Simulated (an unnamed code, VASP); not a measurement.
# B27P27H (start site: H_i (antibonding, by P)): VASP beside the unnamed code

Wanted: the spread between two codes on one cell, functional and k mesh. Of the first pair: The structure shown is the start of the unnamed-code relaxation below; VASP solves that cell, so the two are compared at the walk's first step.

Main program and level: unnamed code; plane waves, with VASP 6.6.1 beside it; r2SCAN.

## (1) Starting point

The cell holds 55 atoms: 27 B, 27 P and 1 H. Its edges and angles: a = 9.912 Å, b = 9.912 Å, c = 9.912 Å, α = 60.0°, β = 60.0°, γ = 60.0°. It derives from BP (BP (F-43m)). Nearest the centre at fractional (0.189, 0.523, 0.523): H55 at 0.05 Å, P32 at 1.44 Å, B15 at 2.05 Å, B17 at 2.06 Å, B9 at 2.06 Å, P50 at 2.22 Å, P31 at 2.28 Å, P29 at 2.31 Å. The cell carries charge −1.

Structure file:

```xyz
55
Lattice="0.0000 7.0087 7.0087 7.0087 0.0000 7.0087 7.0087 7.0087 0.0000" Properties=species:S:1:pos:R:3 pbc="T T T"
B     7.0408    7.0035    0.0380
B     9.3047    2.3304    6.9796
B     4.7079   11.6735    7.0432
B     9.3619   13.9922    9.3847
B     4.7152    9.3678    9.3329
B     7.0042    4.7222    2.3340
B    11.6371    6.9999    4.6504
B     7.0383    9.3289   11.7181
B     9.3461    4.6695    4.7224
B     7.0300    9.3000    2.3306
B     2.3314    4.6613    2.3847
B     4.6593    7.0221    2.3826
B     9.3589    9.2998    4.6561
B     4.7098    4.6871    4.7023
B     7.0492    6.9969    4.6993
B    11.6402    9.3177    6.9998
B     7.0408    4.6362    6.9961
B     9.3403    7.0560    7.0241
B     7.0263   11.6756    4.7189
B     2.3628    6.9935    4.7120
B     4.7025    9.3552    4.7111
B     9.3090   11.6750    7.0429
B     4.7077    6.9910    7.0395
B     6.9661    9.3444    6.9825
B     4.6940    4.7102    9.3201
B     7.0529    6.9912    9.3294
B     9.3695    9.3878    9.3525
P     3.4844    3.4633    3.5247
P     5.8050    5.8706    3.4861
P     8.1422    8.1604    3.4722
P     5.7971    3.5270    5.8305
P     8.1295    5.8481    5.8263
P    10.4798    8.1859    5.8044
P     8.2034    3.4782    8.1435
P    10.5137    5.8238    8.1297
P    12.8801    8.2162    8.1752
P     3.5372    5.8758    5.8540
P     5.8515    8.1706    5.8890
P     8.1876   10.4997    5.8875
P     5.8542    5.8679    8.1372
P     8.1355    8.1560    8.1578
P    10.5125   10.5626    8.1699
P     8.1825    5.8400   10.4634
P    10.4762    8.1921   10.5432
P    12.8828   10.5282   10.5469
P     3.5400    8.1951    8.1469
P     5.8190   10.5581    8.1775
P     8.1293   12.8603    8.1660
P     5.8744    8.1488   10.4892
P     8.1414   10.5435   10.5309
P    10.4981   12.8073   10.4903
P     8.2002    8.1888   12.8918
P    10.5536   10.4958   12.8256
P    12.8917   12.8230   12.8516
H     7.3707    5.0089    4.9988
```

## (2) the unnamed code: relaxation, r2SCAN

The unnamed code runs on its PAW soft_1 files.

The two programs are compared at the cell with which this relaxation starts, whose forces are those of its first step.

The input, input.yaml:

```yaml
crystal:
  lattice:
    - [0.0, 2.33623097, 2.33623097]
    - [2.33623097, 0.0, 2.33623097]
    - [2.33623097, 2.33623097, 0.0]
  atoms:
    - { symbol: B, position: [0.0, 0.0, 0.0] }
    - { symbol: P, position: [0.75, 0.75, 0.75] }
  supercell: [3, 3, 3]
  defects:
    - { interstitial: { symbol: H, position: [0.189277, 0.522611, 0.522611] } }
total_charge: -1
basis:
  ecutwfc: 500
  xc_grid: 2
hamiltonian:
  xc: r2scan
  pseudopotentials: { kind: paw, paw: { folder: soft_1 } }
kpoints:
  mp_grid: { grid: [2, 2, 2], shift: [0.5, 0.5, 0.5] }
scf:
  occupations: { method: fixed }
  max_iter: 80
output:
  forces: true
  charged_corrections: { epsilon: 9.31, static_epsilon: 9.42 }
relax:
  f_tol: 0.02
  max_steps: 80
  random_displacement: { amplitude: 0.05, seed: 3115 }
checkpoint:
  write: "../qm1.relax.run"
  compress: false
  write_wavefunctions: true
  write_every: 100000
```

Command:

```bash
$ dft run input.yaml --threads 4 --pin off --max-ram 7536MiB --backend cpu --events-out ev --progress --plain --runs-dir out
```

Numbers of over 12 decimals in the logs are rounded to 6 here.

What it wrote:

```text
Engine: dft, x86_64-unknown-linux-gnu
Pseudopotentials: kind: paw
Pseudopotential: B, paw, valence charge 3, recommended cutoff 500 eV (meta_gga), soft_1/B.paw
Pseudopotential: P, paw, valence charge 5, recommended cutoff 500 eV (meta_gga), soft_1/P.paw
Pseudopotential: H, paw, valence charge 1, recommended cutoff 500 eV (meta_gga), soft_1/H.paw
Functional definition: r2SCAN
  parameter k0 = 0.174
  parameter k1 = 0.065
  parameter a1 = 4.9479
  exchange = r2scan_x(k0 = k0, k1 = k1, a1 = a1)
  correlation = r2scan_c
Crystal: 55 atoms, lattice volume = 688.559 Å³
Basis set: ecut = 500 eV, 17477 PW (Γ), exchange–correlation on 150×150×150 points (8 copies of the dense FFT grid, shifted against one another)
Bands: 164, of which v1, the nominal top of the filled ones, is band 109 counted from 1 (108 counted from 0)
Symmetry: 1 space group operations
k-points: 4 of 8 (time reversal used)
Non-local potential: B, projectors of the file, l = 0: 2, l = 1: 2, l = 2: 1
Non-local potential: P, projectors of the file, l = 0: 2, l = 1: 2, l = 2: 1
Non-local potential: H, projectors of the file, l = 0: 2, l = 1: 1
PAW form: soft (Blöchl's): semilocal exchange-correlation on the pseudo side does not see the compensation charge
PAW frozen core: B, regenerated for the run's functional (the file was generated under x = pbe(κ = 0.804, μ = 0.219515), c = pbe(β = 0.066725))
PAW frozen core: P, regenerated for the run's functional (the file was generated under x = pbe(κ = 0.804, μ = 0.219515), c = pbe(β = 0.066725))
PAW one-centre angular grid: B, 302 points (default); XC on 223 of its mesh's 2233 points in the sphere
PAW one-centre angular grid: P, 302 points (default); XC on 160 Gauss nodes
PAW one-centre angular grid: H, 302 points (default); XC on 160 Gauss nodes
Initial density: superposition of atomic densities (chi_scale 0.1, normalization cell, long waves kept (reshape's long-wave potential 0.01 eV rms))
Initial wavefunctions: pseudopotential atomic-orbital guess
Functional: x = r2scan, c = r2scan; τ floored in thin density (d = 2e-4 eV/Å³)
SCF iter   1: F=—  HF=-24758.834374 eV  |F-HF|=—  |Δ(HF+E_count)|=         —  Δρ=7.57e-2  dr2=4.32e1  dr2_τ=4.58e0  ethr=3.10e-3  ⟨swp⟩=5.5  Hψ=2409  notcnv=0  defer=203
preconditioner: auto → Resta (q_TF=auto, 2.252 Å⁻¹)  ε∞=4.5  [insulator: Δε(μ)=1.441 eV  Ē_g=11.163 eV  n_scr=136 (ndim 8)  ℏωp=20.9 eV  f_vac=0.000  ε∞_Penn≈4.5]
SCF iter   2: F=—  HF=-24751.368242 eV  |F-HF|=—  |Δ(HF+E_count)|=    7.47e0  Δρ=3.77e-2  dr2=9.06e0  dr2_τ=2.03e-1  ethr=3.10e-3  ⟨swp⟩=3.0  Hψ=1167  notcnv=0  defer=205
SCF iter   3: F=—  HF=-24750.725411 eV  |F-HF|=—  |Δ(HF+E_count)|=   6.43e-1  Δρ=8.27e-3  dr2=4.98e-1  dr2_τ=1.58e-2  ethr=3.10e-3  ⟨swp⟩=3.0  Hψ=930  notcnv=0  defer=196
SCF iter   4: F=—  HF=-24750.745114 eV  |F-HF|=—  |Δ(HF+E_count)|=   1.97e-2  Δρ=1.36e-3  dr2=1.29e-2  dr2_τ=6.25e-4  ethr=2.29e-4  ⟨swp⟩=3.0  Hψ=1132  notcnv=0  defer=212
SCF iter   5: F=—  HF=-24750.748345 eV  |F-HF|=—  |Δ(HF+E_count)|=   3.23e-3  Δρ=4.31e-4  dr2=2.38e-3  dr2_τ=9.10e-5  ethr=5.94e-6  ⟨swp⟩=4.2  Hψ=1202  notcnv=0  defer=212
SCF iter   6: F=—  HF=-24750.748170 eV  |F-HF|=—  |Δ(HF+E_count)|=   1.75e-4  Δρ=8.94e-5  dr2=6.91e-5  dr2_τ=4.26e-6  ethr=1.09e-6  ⟨swp⟩=3.0  Hψ=748  notcnv=0  defer=212
SCF iter   7: F=-24750.748180 eV  HF=-24750.748181 eV  |F-HF|=1.45e-6  |Δ(HF+E_count)|=   1.14e-5  Δρ=1.99e-5  dr2=3.20e-6  dr2_τ=1.69e-7  ethr=4.59e-9  ⟨swp⟩=6.0  Hψ=2338  notcnv=0
SCF 1 converged in 7 iterations: F = -24750.748180 eV  dr2 = 3.20e-6
  greatest PAW one-centre occupation: 0.762 electrons in one spin orbital (limit 2), on the P atom at site 3 (counted from 0), in its partial waves of l = 0
relax step   1: F+E_penalty+E_count = -24750.74817964 eV  Δ(F+E_penalty+E_count) = +0.000e0 eV  max|allowed force component| = 1.802e0 eV/Å  Δτ_max = 0.0000 Å  (7 SCF iters, dr2 threshold 1.00e-5 eV, accepted)
Initial density: handed on by an earlier stage of this run
Initial wavefunctions: those handed on with the density
iter 1 solved again at ethr=1.65e-4 eV; its pass at ethr=3.10e-3 eV (dr2=3.60e-1 eV) is discarded
SCF iter   1: F=—  HF=-24752.090334 eV  |F-HF|=—  |Δ(HF+E_count)|=         —  Δρ=8.18e-3  dr2=3.63e-1  dr2_τ=1.22e-1  ethr=1.65e-4  ⟨swp⟩=2.0  Hψ=2545  notcnv=0  defer=204
preconditioner: auto → Resta (q_TF=auto, 2.252 Å⁻¹)  ε∞=4.6  [insulator: Δε(μ)=1.193 eV  Ē_g=10.948 eV  n_scr=136 (ndim 8)  ℏωp=20.9 eV  f_vac=0.000  ε∞_Penn≈4.6]
SCF iter   2: F=—  HF=-24752.148098 eV  |F-HF|=—  |Δ(HF+E_count)|=   5.78e-2  Δρ=4.43e-3  dr2=9.27e-2  dr2_τ=1.02e-3  ethr=1.65e-4  ⟨swp⟩=2.0  Hψ=772  notcnv=0  defer=212
SCF iter   3: F=—  HF=-24752.145429 eV  |F-HF|=—  |Δ(HF+E_count)|=   2.67e-3  Δρ=5.49e-4  dr2=1.52e-3  dr2_τ=1.13e-4  ethr=4.25e-5  ⟨swp⟩=2.8  Hψ=910  notcnv=0  defer=212
[...]
k-point 2: bands = [... 105 lower, 6.9414, 7.3336, 7.5272, 8.6242, 10.0242, 10.7002, 10.7459, 10.8157, ... 51 higher]
  k-point 3: bands = [... 105 lower, 6.9409, 7.3334, 7.5267, 8.6239, 10.0239, 10.7005, 10.7457, 10.8155, ... 51 higher]
--- Relaxed structure (7 steps of the walk, 7 accepted, 0 SCFs on fresh bases) ---
  F+E_penalty+E_count = -24752.62313445 eV   max|allowed force component| = 1.832e-2 eV/Å
  atoms:
    - { symbol: B, position: [0.000783779, 0.00109176, 0.000614992] }
    - { symbol: P, position: [0.251320, 0.250595, 0.250145] }
    - { symbol: B, position: [0.00067451, 0.000469407, 0.333995] }
    - { symbol: P, position: [0.248349, 0.257397, 0.581701] }
    - { symbol: B, position: [0.000765504, 0.00108634, 0.666737] }
    - { symbol: P, position: [0.251290, 0.250534, 0.917026] }
    - { symbol: B, position: [0.00065465, 0.334469, 3.407675103975216e-5] }
    - { symbol: P, position: [0.248383, 0.582167, 0.256864] }
    - { symbol: B, position: [0.000678719, 0.334500, 0.334074] }
    - { symbol: P, position: [0.248579, 0.582360, 0.581936] }
    - { symbol: B, position: [-0.00114726, 0.332701, 0.668995] }
    - { symbol: P, position: [0.251011, 0.584816, 0.916683] }
    - { symbol: B, position: [0.000771784, 0.667185, 0.000612277] }
    - { symbol: P, position: [0.251270, 0.917450, 0.250116] }
    - { symbol: B, position: [-0.0011339, 0.669439, 0.332264] }
    - { symbol: P, position: [0.251000, 0.917143, 0.584382] }
    - { symbol: B, position: [-0.000974669, 0.669174, 0.668731] }
    - { symbol: P, position: [0.251013, 0.917035, 0.916595] }
    - { symbol: B, position: [0.333347, 0.00110444, 0.000621063] }
    - { symbol: P, position: [0.583725, 0.250567, 0.250137] }
    - { symbol: B, position: [0.333407, 0.00106412, 0.334104] }
    - { symbol: P, position: [0.583673, 0.250549, 0.584643] }
    - { symbol: B, position: [0.333158, 0.00325666, 0.666504] }
    - { symbol: P, position: [0.583693, 0.251309, 0.917042] }
    - { symbol: B, position: [0.333360, 0.334615, 0.000601349] }
    - { symbol: P, position: [0.583670, 0.585072, 0.250110] }
    - { symbol: B, position: [0.335646, 0.332707, 0.332204] }
    - { symbol: P, position: [0.583306, 0.584826, 0.584368] }
    - { symbol: B, position: [0.335391, 0.332860, 0.668744] }
    - { symbol: P, position: [0.583224, 0.584818, 0.916594] }
    - { symbol: B, position: [0.333160, 0.666996, 0.00270748] }
    - { symbol: P, position: [0.583670, 0.917492, 0.250873] }
    - { symbol: B, position: [0.335376, 0.669185, 0.332391] }
    - { symbol: P, position: [0.583213, 0.917047, 0.584377] }
    - { symbol: B, position: [0.333065, 0.666897, 0.666445] }
    - { symbol: P, position: [0.583671, 0.917489, 0.917043] }
    - { symbol: B, position: [0.667178, 0.000977282, 0.00051739] }
    - { symbol: P, position: [0.917127, 0.250937, 0.250509] }
    - { symbol: B, position: [0.667265, 0.00107798, 0.334139] }
    - { symbol: P, position: [0.916801, 0.250590, 0.584676] }
    - { symbol: B, position: [0.667290, 0.00109127, 0.666719] }
    - { symbol: P, position: [0.916776, 0.250561, 0.917072] }
    - { symbol: B, position: [0.667253, 0.334623, 0.000599358] }
    - { symbol: P, position: [0.916780, 0.585115, 0.250167] }
    - { symbol: B, position: [0.666669, 0.334481, 0.334019] }
    - { symbol: P, position: [0.923462, 0.582189, 0.581754] }
    - { symbol: B, position: [0.667256, 0.334570, 0.666740] }
    - { symbol: P, position: [0.916737, 0.585077, 0.917037] }
    - { symbol: B, position: [0.667271, 0.667167, 0.000633009] }
    - { symbol: P, position: [0.916783, 0.917511, 0.250142] }
    - { symbol: B, position: [0.667235, 0.667213, 0.334139] }
    - { symbol: P, position: [0.916735, 0.917462, 0.584652] }
    - { symbol: B, position: [0.669357, 0.666996, 0.666544] }
    - { symbol: P, position: [0.917484, 0.917507, 0.917052] }
    - { symbol: H, position: [0.166304, 0.499953, 0.499644] }
```

It took 69 s on 4 threads of Intel Xeon 6975P-C (Granite Rapids), shared host; peak memory 3.3 GiB.

## (3) VASP: single point, r2SCAN, start cell, pair 1

The same cell, functional and mesh now go to VASP, with its own data sets.

Lines of VASP's logs that name or quote its potential files are left out.

The input, INCAR:

```
SYSTEM = B27P27H
PREC = Accurate
ENCUT = 460
EDIFF = 1E-06
NELM = 120
ISMEAR = 0
SIGMA = 0.01
LREAL = Auto
ALGO = Normal
METAGGA = R2SCAN
LASPH = .TRUE.
NELECT = 218
NBANDS = 152
LORBIT = 11
LWAVE = .FALSE.
LCHARG = .FALSE.
ISIF = 2
ISYM = 0
GGA_COMPAT = .FALSE.
EFERMI = MIDGAP
LMIXTAU = .TRUE.
KPAR = 4
```

The input, POSCAR:

```
B27P27H
1.0
    0.0000000000      7.0086929125      7.0086929125
    7.0086929125      0.0000000000      7.0086929125
    7.0086929125      7.0086929125      0.0000000000
B P H
27 27 1
Direct
    0.0000440881      0.0053717577      0.9992118359
    0.0003796714      0.9954667724      0.3321256943
    0.9993862622      0.0055312025      0.6661869136
    0.9998323511      0.3391725147      0.9965783920
    0.9977246114      0.3338938557      0.3388775239
    0.0037088941      0.3293009879      0.6700552526
    0.0009404749      0.6625849581      0.9978012305
    0.9993833372      0.6725579304      0.3316698319
    0.0032684411      0.6705179637      0.6629764719
    0.3282114124      0.0043212052      0.9987170218
    0.3363449547      0.0039097875      0.3287356899
    0.3385326665      0.0014133163      0.6633758331
    0.3279489526      0.3363807673      0.9989452384
    0.3338345722      0.3370869618      0.3349140887
    0.3315143107      0.3389777566      0.6668043612
    0.3336768395      0.6650493263      0.9957713228
    0.3275629320      0.6706428800      0.3339334494
    0.3381380850      0.6640590561      0.6686172527
    0.6683308940      0.0049664039      0.9975440499
    0.6665070875      0.0058008677      0.3313204800
    0.6680106488      0.0041666114      0.6667874536
    0.6712315775      0.3336496590      0.9945559036
    0.6650931291      0.3393018541      0.3323880114
    0.6678035489      0.3284613877      0.6654608867
    0.6660524378      0.6637390250      0.0059942703
    0.6611612262      0.6699598711      0.3363488784
    0.6685155219      0.6658974873      0.6709383702
    0.2499481746      0.2529562962      0.2441926079
    0.2533774160      0.2440186097      0.5842353990
    0.2490093405      0.2464104251      0.9153141791
    0.2539972178      0.5779035479      0.2492317072
    0.2528960139      0.5784039265      0.5815092130
    0.2504418473      0.5777266961      0.9175275733
    0.2438613763      0.9180552751      0.2524067643
    0.2453951145      0.9145522682      0.5855431321
    0.2504984199      0.9159454666      0.9217830743
    0.5844589785      0.2507913418      0.2538976272
    0.5855582562      0.2546784432      0.5802187442
    0.5849642082      0.2550704564      0.9131288216
    0.5814818185      0.5795289579      0.2557433351
    0.5834360345      0.5805132356      0.5802626896
    0.5864074160      0.5792717060      0.9206576148
    0.5793385515      0.9135749105      0.2539086849
    0.5892038718      0.9150985897      0.5796465976
    0.5844406441      0.9203955831      0.9177176230
    0.9132973266      0.2491055781      0.2559823240
    0.9214720320      0.2452906015      0.5849614973
    0.9200724843      0.2450494723      0.9148319922
    0.9105508088      0.5860436534      0.2521183368
    0.9226384407      0.5799060611      0.5817093930
    0.9131225437      0.5836362858      0.9142258878
    0.9188845310      0.9205137935      0.2494956651
    0.9108577847      0.9190985510      0.5866853565
    0.9119290258      0.9217382728      0.9176554859
    0.1881270897      0.5251053293      0.5265453981
```

The input, KPOINTS:

```
Points of the shifted mesh
8
Reciprocal
 0.2500000000  0.2500000000  0.2500000000 1
 0.2500000000  0.2500000000  0.7500000000 1
 0.2500000000  0.7500000000  0.2500000000 1
 0.2500000000  0.7500000000  0.7500000000 1
 0.7500000000  0.2500000000  0.2500000000 1
 0.7500000000  0.2500000000  0.7500000000 1
 0.7500000000  0.7500000000  0.2500000000 1
 0.7500000000  0.7500000000  0.7500000000 1
```

Potentials, in the order of the species: B, P and H (PBE family, release 64).

Command:

```bash
$ mpirun -np 8 vasp_std
```

What it wrote:

```text
[banner, memory and clock lines left out]
running    8 mpi-ranks, on    1 nodes
[...]
|                                                                             |
|           W    W    AA    RRRRR   N    N  II  N    N   GGGG   !!!           |
|           W    W   A  A   R    R  NN   N  II  NN   N  G    G  !!!           |
|           W    W  A    A  R    R  N N  N  II  N N  N  G       !!!           |
|           W WW W  AAAAAA  RRRRR   N  N N  II  N  N N  G  GGG   !            |
|           WW  WW  A    A  R   R   N   NN  II  N   NN  G    G                |
|           W    W  A    A  R    R  N    N  II  N    N   GGGG   !!!           |
|                                                                             |
|     For optimal performance we recommend to set                             |
|       NCORE = 2 up to number-of-cores-per-socket                            |
|     NCORE specifies how many cores store one orbital (NPAR=cpu/NCORE).      |
|     This setting can greatly improve the performance of VASP for DFT.       |
[...]
DAV:   5    -0.505532969697E+03   -0.36156E-01   -0.36057E-01  3016   0.121E+00BRMIX: very serious problems
 the old and the new charge density differ
 old charge density:   217.00000 new  218.00000
BRMIX: very serious problems
 the old and the new charge density differ
 old charge density:   217.00000 new  218.00000
BRMIX: very serious problems
 the old and the new charge density differ
 old charge density:   217.00000 new  218.00000
BRMIX: very serious problems
 the old and the new charge density differ
 old charge density:   217.00000 new  218.00000
    0.371E+01
DAV:   6    -0.478091362142E+03    0.27442E+02   -0.23169E+01  2784   0.100E+01    0.228E+01
DAV:   7    -0.450169254961E+03    0.27922E+02   -0.62917E+00  2984   0.599E+00    0.507E+00
DAV:   8    -0.454600859212E+03   -0.44316E+01   -0.93858E+00  2608   0.725E+00    0.232E+00
DAV:   9    -0.456578408764E+03   -0.19775E+01   -0.12689E+00  2648   0.323E+00    0.159E+00
[...]
DAV:  19    -0.456588425421E+03    0.28204E-05   -0.13544E-06  1768   0.439E-03    0.119E-03
DAV:  20    -0.456588426538E+03   -0.11171E-05   -0.64741E-07  1456   0.267E-03    0.792E-04
DAV:  21    -0.456588426266E+03    0.27169E-06   -0.16973E-07  1432   0.141E-03
   1 F= -.45658843E+03 E0= -.45658843E+03  d E =0.000000E+00
```

Hardware: 8 MPI ranks of Intel Xeon Platinum 8488C (Sapphire Rapids), shared host.

OUTCAR, selected parts (step 3):

```text
  Total      -40.7610646    -40.0371775    -40.6860645     -2.9198392     -2.2623997      0.6997875
  in kB      -94.8451242    -93.1607433    -94.6706099     -6.7940452     -5.2642781      1.6283047
  external PRESSURE =     -94.2254925 kB  Pullay stress =       0.0000000 kB

 POSITION                                       TOTAL-FORCE (eV/Angst)
 -----------------------------------------------------------------------------------
      7.04082      7.00348      0.03796        -0.544073      0.479008     -0.630343
      9.30469      2.33043      6.97958         1.462617      0.174697      0.334262
      4.70787     11.67349      7.04316        -0.546537      0.179692     -0.858966
      9.36187     13.99223      9.38467        -0.303371      0.355851     -0.935756
      4.71525      9.36783      9.33290        -0.434725     -0.259217      0.120097
      7.00418      4.72221      2.33396        -0.391740     -0.352763      0.119892
     11.63714      6.99987      4.65045         0.675537     -0.213849     -0.011290
      7.03832      9.32894     11.71812        -0.620916      0.233680     -0.429665
      9.34605      4.66951      4.72236         0.927517      0.057283     -0.629919
      7.02999      9.30003      2.33062         0.002937      0.989713     -0.146307
      2.33141      4.66135      2.38474         0.350580     -0.295877     -1.170161
      4.65930      7.02207      2.38258        -0.182040      0.180161     -0.876229
      9.35889      9.29979      4.65608        -0.745772      0.539812      0.020011
      4.70985      4.68705      4.70228        -0.818405      0.097646     -0.594304
[...]
-----------------------------------------------------------------------------------
    total drift:                                0.004051     -0.016288      0.004851

  FREE ENERGIE OF THE ION-ELECTRON SYSTEM (eV)
  ---------------------------------------------------
  free  energy   TOTEN  =      -456.5884262663 eV

  energy  without entropy=     -456.5884262663  energy(sigma->0) =     -456.58842627

[... 2 further parts left out ...]
```

The cell is charged against a uniform background.

The run ends at a pressure of -9.42 GPa, with forces up to 3.0 eV/Å.

(Part 1 of 2 ends here.)

[Lines on the potential files, build, host, timing and source positions are cut from VASP's logs without a mark.]

[Logs are printed without paths, hosts, clocks, repeated set-up lines and the standing remarks that a program may print on its own settings, such as how far it seeks lower states.]

[Hosts, paths, dates, database ids (printed as entryN), source tags and the programs' standing remarks are cut or masked in the printed files.]

[VASP runs that did not converge can be left out without a line of their own.]
